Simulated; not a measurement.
LaSF

Computed with an electronic-structure code (plane waves, PAW, 420 eV cutoff): PBE, scalar-relativistic, no spin polarisation, Γ-centred 8×8×4 mesh, 0.05 eV Gaussian smearing; PAW files: the program's generated set soft_2.

```cif
data_structure
_symmetry_space_group_name_H-M 'P 1'
_symmetry_Int_Tables_number 1
_cell_length_a 4.0566
_cell_length_b 4.0566
_cell_length_c 7.0258
_cell_angle_alpha 90.000
_cell_angle_beta 90.000
_cell_angle_gamma 90.000
_cell_volume 115.62
loop_
_atom_site_label
_atom_site_type_symbol
_atom_site_fract_x
_atom_site_fract_y
_atom_site_fract_z
_atom_site_occupancy
La1 La 0.50000 0.00000 0.23169 1
La2 La 0.00000 0.50000 0.76831 1
S1 S 0.50000 0.00000 0.64942 1
S2 S 0.00000 0.50000 0.35058 1
F1 F 0.00000 0.00000 0.00000 1
F2 F 0.50000 0.50000 0.00000 1
```

The chain of runs began from a cell as deposited in COD, expanded in volume.

**Question.** Which orbitals make up the states within about 0.6 eV of each band edge?

**Answer.** Valence edge: S 3p 81 %. Conduction edge: La 5d 72 %, La 4f 23 %. Shares are among the projected shells; the gap is 1.49 eV.

Density of states (tetrahedra, averaged over 0.5 eV; states/eV per cell of 6 atoms; energy in eV from the Fermi level; projections on Löwdin-orthogonalised atomic orbitals, summed over sites):

```csv
E,total,La 4f,F 2p,S 3p,La 5d,La 6s
-6.10,6.9,0.1,5.6,0.2,0.8,0.1
-5.60,10.3,0.1,9.0,0.2,0.7,0.1
-5.10,6.1,0.1,5.7,0.1,0.2,0.0
-4.60,0.7,0.0,0.6,0.0,0.0,0.0
-4.10,0.0,0.0,0.0,0.0,0.0,0.0
-3.60,0.0,0.0,0.0,0.0,0.0,0.0
-3.10,4.7,0.1,0.3,3.2,0.8,0.2
-2.60,3.1,0.1,0.1,2.2,0.5,0.1
-2.10,6.0,0.2,0.2,4.3,1.1,0.1
-1.60,6.1,0.2,0.2,4.7,0.8,0.1
-1.10,4.0,0.2,0.1,3.3,0.3,0.0
-0.60,0.1,0.0,0.0,0.1,0.0,0.0
-0.10,0.0,0.0,0.0,0.0,0.0,0.0
0.40,0.0,0.0,0.0,0.0,0.0,0.0
0.90,0.1,0.0,0.0,0.0,0.1,0.0
1.40,0.4,0.1,0.0,0.0,0.3,0.0
1.90,1.7,1.1,0.0,0.0,0.5,0.0
2.40,37.9,36.1,0.1,0.2,1.2,0.1
2.90,16.5,15.5,0.1,0.3,0.5,0.0
3.40,3.5,0.7,0.1,0.1,2.3,0.0
3.90,6.8,0.5,0.1,0.2,5.1,0.1
```

Formal charges La³⁺, S²⁻, F⁻ balance and leave closed shells on every ion, so a band insulator is expected, and the gap is 1.49 eV.

The lowest excitation takes an electron from S back to La, as in polar semiconductors.

Kohn–Sham gaps of semilocal functionals lie under measured ones, often by a third or more. Spin–orbit coupling, which matters for such heavy elements, is left out.

The PBE single point behind this (6 atoms in its input) needed 8.1 s of wall time on 4 threads of AMD EPYC 9R45 (Zen 5), with a peak memory of 0.76 GiB. Launch command: `dft run input.yaml --threads 4 --pin off --max-ram 8192MiB --backend cpu --events-out ev --progress --plain --runs-dir out`. The host was shared, so the time is rough. The program was a development build.
